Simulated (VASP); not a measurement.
# InAs (P6_3mc) in VASP: notebook

Runs on InAs. Level: PBEsol. Tasks: relaxation of cell and atoms.

All numbers are computed with VASP 6.6.1; they aren't measurements. Logs are shortened: lines on timing, memory, paths and dates and some standing lists are left out, and cuts for length are marked.

### Step 1. The crystal as given

The structure is hexagonal, space group P6_3mc (No. 186). The conventional cell has a = 4.311 Å, b = 4.311 Å, c = 7.089 Å, α = 90.00°, β = 90.00°, γ = 120.00°. In (site symmetry 3m) is surrounded by 4 As at 2.64 to 2.65 Å. As (site symmetry 3m) has 4 In at 2.64 to 2.65 Å as nearest neighbours.

Measurements of this composition are mostly on another form, of space group No. 216.

### Step 2. Relaxation of cell and atoms, PBEsol

File INCAR:

```
ALGO = Normal
EDIFF = 1E-7
EDIFFG = -0.002
ENCUT = 520
GGA = PS
IBRION = 2
ISIF = 3
ISMEAR = 0
LASPH = T
LCHARG = F
LREAL = F
LWAVE = F
NELM = 60
NSW = 80
PREC = Accurate
SIGMA = 0.02
```

File KPOINTS:

```
k-points
0
Gamma
  3 3 2
```

File POSCAR:

```
InAs
1.0
    4.3113997000      0.0000000000      0.0000000000
   -2.1556998500      3.7337816700      0.0000000000
    0.0000000000      0.0000000000      7.0887855800
In As
2 2
Direct
    0.6666666700      0.3333333300      0.5005881400
    0.3333333300      0.6666666700      0.0005881400
    0.6666666700      0.3333333300      0.8749118600
    0.3333333300      0.6666666700      0.3749118600
```

Potentials or basis: VASP PAW PBE potentials, release 64 (In_d, As).

Started as:

```console
$ cat potpaw_PBE.64/In_d/POTCAR potpaw_PBE.64/As/POTCAR > POTCAR
$ mpirun -np 1 vasp_std > vasp.out
```

OUTCAR:

```text
EDIFF = 1E-7
   EDIFFG = -0.002
   ENCUT = 520
   GGA = PS
   IBRION = 2
   ISIF = 3
   ISMEAR = 0
   LASPH = T
   LREAL = F
   NELM = 60
   NSW = 80
   PREC = Accurate

 ion  position               nearest neighbor table
   1  0.667  0.333  0.501-   4 2.64   4 2.64   4 2.64   3 2.65
   2  0.333  0.667  0.001-   3 2.64   3 2.64   3 2.64   4 2.65
   3  0.667  0.333  0.875-   2 2.64   2 2.64   2 2.64   1 2.65
   4  0.333  0.667  0.375-   1 2.64   1 2.64   1 2.64   2 2.65

  LATTYP: Found a hexagonal cell.
 ALAT       =     4.3113997000
 C/A-ratio  =     1.6441958698

  Lattice vectors:

 A1 = (   4.3113997000,   0.0000000000,   0.0000000000)
 A2 = (  -2.1556998500,   3.7337816700,   0.0000000000)
 A3 = (   0.0000000000,   0.0000000000,   7.0887855800)

Analysis of symmetry for initial positions (statically):
=====================================================================
 Subroutine PRICEL returns:
 Original cell was already a primitive cell.

 Routine SETGRP: Setting up the symmetry group for a
 hexagonal supercell.

 Subroutine GETGRP returns: Found 12 space group operations
 (whereof  6 operations were pure point group operations)
 out of a pool of 24 trial point group operations.

The static configuration has the point symmetry C_3v.
 The point group associated with its full space group is C_6v.

Analysis of symmetry for dynamics (positions and initial velocities):
=====================================================================
 Subroutine PRICEL returns:
 Original cell was already a primitive cell.

 Routine SETGRP: Setting up the symmetry group for a
 hexagonal supercell.

 Subroutine GETGRP returns: Found 12 space group operations
 (whereof  6 operations were pure point group operations)
 out of a pool of 24 trial point group operations.

The dynamic configuration has the point symmetry C_3v.
 The point group associated with its full space group is C_6v.

 Subroutine INISYM returns: Found 12 space group operations
 (whereof  6 operations are pure point group operations),
 and found     1 'primitive' translations

----------------------------------------------------------------------------------------

                                     Primitive cell

  volume of cell :     114.1140

  direct lattice vectors                    reciprocal lattice vectors
     4.311399700  0.000000000  0.000000000     0.231943236  0.133912490  0.000000000
    -2.155699850  3.733781670  0.000000000     0.000000000  0.267824980  0.000000000
     0.000000000  0.000000000  7.088785580     0.000000000  0.000000000  0.141067887

  length of vectors
     4.311399700  4.311399703  7.088785580     0.267824980  0.267824980  0.141067887

  position of ions in fractional coordinates (direct lattice)
     0.666666670  0.333333330  0.500588140
     0.333333330  0.666666670  0.000588140
     0.666666670  0.333333330  0.874911860
     0.333333330  0.666666670  0.374911860

  ion indices of the primitive-cell ions
   primitive index   ion index
                 1           1
                 2           2
                 3           3
                 4           4

----------------------------------------------------------------------------------------

 KPOINTS: k-points

Automatic generation of k-mesh.
 Grid dimensions read from file:
 generate k-points for:    3    3    2

 Generating k-lattice:

  Cartesian coordinates                     Fractional coordinates (reciprocal lattice)
     0.077314412  0.044637497  0.000000000     0.333333333  0.000000000  0.000000000
     0.000000000  0.089274993  0.000000000     0.000000000  0.333333333  0.000000000
     0.000000000  0.000000000  0.070533943     0.000000000  0.000000000  0.500000000

  Length of vectors
     0.089274993  0.089274993  0.070533943

  Shift w.r.t. Gamma in fractional coordinates (k-lattice)
     0.000000000  0.000000000  0.000000000

 Subroutine IBZKPT returns following result:
 ===========================================

 Found      6 irreducible k-points:

 Following reciprocal coordinates:
            Coordinates               Weight
  0.000000  0.000000  0.000000      1.000000
  0.333333 -0.000000  0.000000      6.000000
  0.333333  0.333333  0.000000      2.000000
  0.000000  0.000000  0.500000      1.000000
  0.333333 -0.000000  0.500000      6.000000
  0.333333  0.333333  0.500000      2.000000
   k-points           NKPTS =      6   k-points in BZ     NKDIM =      6   number of bands    NBANDS=     22
   number of dos      NEDOS =    301   number of ions     NIONS =      4
   total plane-waves  NPLWV =  55296
   dimension x,y,z NGX =    32 NGY =   32 NGZ =   54
   dimension x,y,z NGXF=    64 NGYF=   64 NGZF=  108
   ions per type =               2   2
   NGX,Y,Z   is equivalent  to a cutoff of  12.34, 12.34, 12.66 a.u.
   NGXF,Y,Z  is equivalent  to a cutoff of  24.68, 24.68, 25.33 a.u.
 SYSTEM =  unknown system
   PREC   = accura    normal or accurate (medium, high low for compatibility)
   ISTART =      0    job   : 0-new  1-cont  2-samecut
   ICHARG =      2    charge: 1-file 2-atom 10-const
   ISPIN  =      1    spin polarized calculation?
   LNONCOLLINEAR =      F non collinear calculations
   LSORBIT =      F    spin-orbit coupling
   LASPH  =      T    aspherical Exc in radial PAW
   ENCUT  =  520.0 eV  38.22 Ry    6.18 a.u.   8.02  8.02 13.18*2*pi/ulx,y,z
   NELM   =     60;   NELMIN=  2; NELMDL= -5     # of ELM steps
   EDIFF  = 0.1E-06   stopping-criterion for ELM
   LREAL  =      F    real-space projection
   EDIFFG = -.2E-02   stopping-criterion for IOM
   NSW    =     80    number of steps for IOM
   IBRION =      2    ionic relax: 0-MD 1-quasi-New 2-CG
   NFREE  =      1    steps in history (QN), initial steepest desc. (CG)
   ISIF   =      3    stress and relaxation
   ISYM   =      2    0-nonsym 1-usesym 2-fastsym
   POTIM  = 0.5000    time-step for ionic-motion
   TEBEG  =    0.0;   TEEND  =   0.0 temperature during run
   PSTRESS=    0.0 pullay stress
   NELECT =      36.0000    total number of electrons
   NUPDOWN=      -1.0000    fix difference up-down
   EMIN   =  10.00;   EMAX   =-10.00  energy-range for DOS
   EFERMI =   0.00;   METHOD = LEGACY
   ISMEAR =     0;   SIGMA  =   0.02  broadening in eV -4-tet -1-fermi 0-gaus
   EFERMI_NEDOS =   21; number of points for ismear=-14 and -15
   IALGO  =     38    algorithm
   IMIX   =      4    mixing-type and parameters
     AMIX     =   0.40;   BMIX     =  1.00
     AMIX_MAG =   1.60;   BMIX_MAG =  1.00
  volume/ion in A,a.u.               =      28.53       192.52
  Fermi-wavevector in a.u.,A,eV,Ry     =   1.114455  2.106015 16.898580  1.242011
  Thomas-Fermi vector in A             =   2.251050
   LORBIT       =      0    0 simple, 1 ext, 2 COOP (PROOUT), +10 PAW based schemes
   GGA     = PS    functional components
   LHFCALC =     F    Hartree Fock is set to
   AEXX    =    0.0000 exact exchange contribution
   IVDW    =     0    specifies the selected vdW correction
   LEPSILON=     F    determine dielectric tensor
   LRPA    =     F    only Hartree local field effects (RPA)
 conjugate gradient relaxation of ions
 non-spin polarized calculation
 Gauss-broadening in eV      SIGMA  =   0.02
  energy-cutoff  :      520.00
  volume of cell :      114.11
 maximum number of plane-waves:      3114
   NGX = 17   NGY = 17   NGZ = 27

--------------------------------------- Ionic step        1  -------------------------------------------

 number of electron      36.0000008 magnetization

 Free energy of the ion-electron system (eV)
  ---------------------------------------------------
  ext. energy  EPLUGINS =         0.00000000
  ---------------------------------------------------
  free energy    TOTEN  =       -16.49889138 eV

  energy without entropy =      -16.49763762  energy(sigma->0) =      -16.49826450

------------------------ aborting loop because EDIFF is reached ----------------------------------------

  FORCE on cell =-STRESS in cart. coord.  units (eV):
  Direction    XX          YY          ZZ          XY          YZ          ZX
  --------------------------------------------------------------------------------------
  -------------------------------------------------------------------------------------
  Total        0.7685724      0.7685724     -0.5095930      0.0000000     -0.0000000     -0.0000000
  in kB       10.7908670     10.7908671     -7.1547592      0.0000000     -0.0000000     -0.0000000
  external PRESSURE =       4.8089916 kB  Pullay stress =       0.0000000 kB

 VOLUME and BASIS-vectors are now :
 -----------------------------------------------------------------------------
  energy-cutoff  :      520.00
  volume of cell :      114.11
      direct lattice vectors                 reciprocal lattice vectors
     4.311399700  0.000000000  0.000000000     0.231943236  0.133912490  0.000000000
    -2.155699850  3.733781670  0.000000000     0.000000000  0.267824980  0.000000000
     0.000000000  0.000000000  7.088785580     0.000000000  0.000000000  0.141067887
[... 267 lines left out ...]
 POSITION                                       TOTAL-FORCE (eV/Angst)
 -----------------------------------------------------------------------------------
      2.17302      1.25459      3.52278         0.000000     -0.000000      0.000128
     -0.00000      2.50918      0.00447        -0.000000      0.000000      0.000128
      2.17302      1.25459      6.15609         0.000000     -0.000000     -0.000128
     -0.00000      2.50918      2.63778         0.000000      0.000000     -0.000128
 -----------------------------------------------------------------------------------
    total drift:                               -0.000011      0.000006     -0.000274

  FREE ENERGIE OF THE ION-ELECTRON SYSTEM (eV)
  ---------------------------------------------------
  free  energy   TOTEN  =       -16.5070518883 eV

  energy  without entropy=      -16.5057981336  energy(sigma->0) =      -16.50642501

--------------------------------------- Ionic step        9  -------------------------------------------

 number of electron      35.9999994 magnetization

 Free energy of the ion-electron system (eV)
  ---------------------------------------------------
  ext. energy  EPLUGINS =         0.00000000
  ---------------------------------------------------
  free energy    TOTEN  =       -16.50706142 eV

  energy without entropy =      -16.50580766  energy(sigma->0) =      -16.50643454

 E-fermi :   4.0586     XC(G=0):  -9.0754

 val. band max:        4.0585688411   @ k =   0.0000   0.0000   0.0000
 cond. band min:       4.0585692067   @ k =   0.0000   0.0000   0.0000
 fundamental gap:      0.0000003656
 Fermi energy:         4.0585690240

 k-point     1 :       0.0000    0.0000    0.0000
  band No.  band energies     occupation
      1     -10.3917      2.00000
      2     -10.2806      2.00000
      3     -10.2617      2.00000
      4     -10.2617      2.00000
      5     -10.2423      2.00000
      6     -10.2423      2.00000
[... 14 lines left out ...]
     21       7.6543      0.00000
     22       7.6543      0.00000
[... 145 lines left out ...]
 POSITION                                       TOTAL-FORCE (eV/Angst)
 -----------------------------------------------------------------------------------
      2.17338      1.25480      3.52405         0.000000      0.000000     -0.000457
     -0.00000      2.50961      0.00460        -0.000000      0.000000     -0.000457
      2.17338      1.25480      6.15796         0.000000     -0.000000      0.000457
     -0.00000      2.50961      2.63850        -0.000000      0.000000      0.000457
 -----------------------------------------------------------------------------------
    total drift:                               -0.000011      0.000006     -0.001394

  FREE ENERGIE OF THE ION-ELECTRON SYSTEM (eV)
  ---------------------------------------------------
  free  energy   TOTEN  =       -16.5070614154 eV

  energy  without entropy=      -16.5058076607  energy(sigma->0) =      -16.50643454

 reached required accuracy - stopping structural energy minimisation
```

It took 51 s on 1 thread of Intel Xeon 6975P-C (Granite Rapids), shared host; peak memory 0.23 GiB.

What came out:

```
Free energy                            : -16.5071 eV
Relaxed volume                         : 28.79 Å³/atom
Relaxed cell                           : a = 4.347 Å, b = 4.347 Å, c = 7.039 Å, α = 90.00°, β = 90.00°, γ = 120.00°
Space group after relaxing (to 0.05 Å) : P6_3mc (No. 186)
Energy gained by relaxing              : 2.0 meV/atom
Ionic steps                            : 9
Pressure after relaxing                : 0.0 GPa
Band gap on the k mesh                 : none (metal or under the smearing width)
```

The path:
| step | energy change (eV) | largest force (eV/Å) | pressure (GPa) | volume (Å³) |
| --- | --- | --- | --- | --- |
| 1 | 0.0000 | 0.1369 | 0.48 | 114.11 |
| 2 | -0.0069 | 0.0937 | -0.14 | 115.52 |
| 3 | -0.0078 | 0.0333 | 0.01 | 115.16 |
| 4 | -0.0078 | 0.0370 | 0.00 | 115.18 |
| 5 | -0.0080 | 0.0241 | -0.02 | 115.22 |
| 6 | -0.0081 | 0.0034 | -0.06 | 115.31 |
| 7 | -0.0081 | 0.0007 | -0.05 | 115.30 |
| 8 | -0.0082 | 0.0001 | 0.04 | 115.10 |
| 9 | -0.0082 | 0.0005 | 0.01 | 115.18 |

Final structure:
```cif
data_structure
_symmetry_space_group_name_H-M 'P 1'
_symmetry_Int_Tables_number 1
_cell_length_a 4.3468
_cell_length_b 4.3468
_cell_length_c 7.0389
_cell_angle_alpha 90.000
_cell_angle_beta 90.000
_cell_angle_gamma 120.000
_cell_volume 115.18
loop_
_atom_site_label
_atom_site_type_symbol
_atom_site_fract_x
_atom_site_fract_y
_atom_site_fract_z
_atom_site_occupancy
In1 In 0.66667 0.33333 0.50065 1
In2 In 0.33333 0.66667 0.00065 1
As1 As 0.66667 0.33333 0.87485 1
As2 As 0.33333 0.66667 0.37485 1
```

Levels at points of the mesh, in eV from the Fermi level:
```tsv
k point	band 15	band 16	band 17	band 18	band 19	band 20	band 21	band 22
(0.00, 0.00, 0.00)	-1.06	-0.46	-0.08	0.00	0.00	0.44	3.60	3.60
(0.00, 0.00, 0.50)	-0.59	-0.59	-0.59	-0.59	1.04	1.04	4.25	4.25
```

Caveat: the k mesh is coarse (spacing up to 0.56 Å⁻¹), so the values aren't converged; the PAW data sets were made with another functional, which shifts forces and pressure a little; this crystal is a semiconductor, whose small gap the functional closes, so the metal is an error of the method.

### Step 3. Relaxation of cell and atoms, PBEsol

This run uses another cell than the first one, of 28.79 Å³/atom, 1.009 times its volume.

INCAR is that of step 2.

KPOINTS is that of step 2.

File POSCAR:

```
InAs                                    
1.0
    4.3467697055      0.0000000000     -0.0000000000
   -2.1733848528      3.7644129934      0.0000000000
   -0.0000000000     -0.0000000000      7.0389013584
  In              As            
     2     2
Direct
     0.6666666699999979    0.3333333300000021    0.5006538915154330
     0.3333333300000021    0.6666666699999979    0.0006538915154329
     0.6666666699999979    0.3333333300000021    0.8748461084845622
     0.3333333300000021    0.6666666699999979    0.3748461084845623
```

Potentials or basis: VASP PAW PBE potentials, release 64 (In_d, As).

Started as:

```console
$ cat potpaw_PBE.64/In_d/POTCAR potpaw_PBE.64/As/POTCAR > POTCAR
$ mpirun -np 1 vasp_std > vasp.out
```

Run time: 9.7 s. Hardware: 1 thread of Intel Xeon 6975P-C (Granite Rapids), shared host; peak memory 0.22 GiB.

The run converged. Its results:

- Free energy: -16.5073 eV
- Pressure after relaxing: 0.0 GPa
- Band gap on the k mesh: none (metal or under the smearing width)

Final structure:
```xyz
4
Lattice="4.3468 0.0000 0.0000 -2.1734 3.7644 0.0000 0.0000 0.0000 7.0389" Properties=species:S:1:pos:R:3 pbc="T T T"
In    2.1734    1.2548    3.5241
In    0.0000    2.5096    0.0046
As    2.1734    1.2548    6.1580
As    0.0000    2.5096    2.6385
```

Levels at points of the mesh, in eV from the Fermi level:
```
           k point  band 15  band 16  band 17  band 18  band 19  band 20  band 21  band 22
(0.00, 0.00, 0.00)    -1.06    -0.46    -0.08     0.00     0.00     0.44     3.60     3.60
(0.00, 0.00, 0.50)    -0.59    -0.59    -0.59    -0.59     1.04     1.04     4.25     4.25
```

Caveat: the k mesh is coarse (spacing up to 0.56 Å⁻¹), so the values aren't converged; the relaxation stopped at its first step, so nothing moved; the PAW data sets were made with another functional, which shifts forces and pressure a little; this crystal is a semiconductor, whose small gap the functional closes, so the metal is an error of the method.
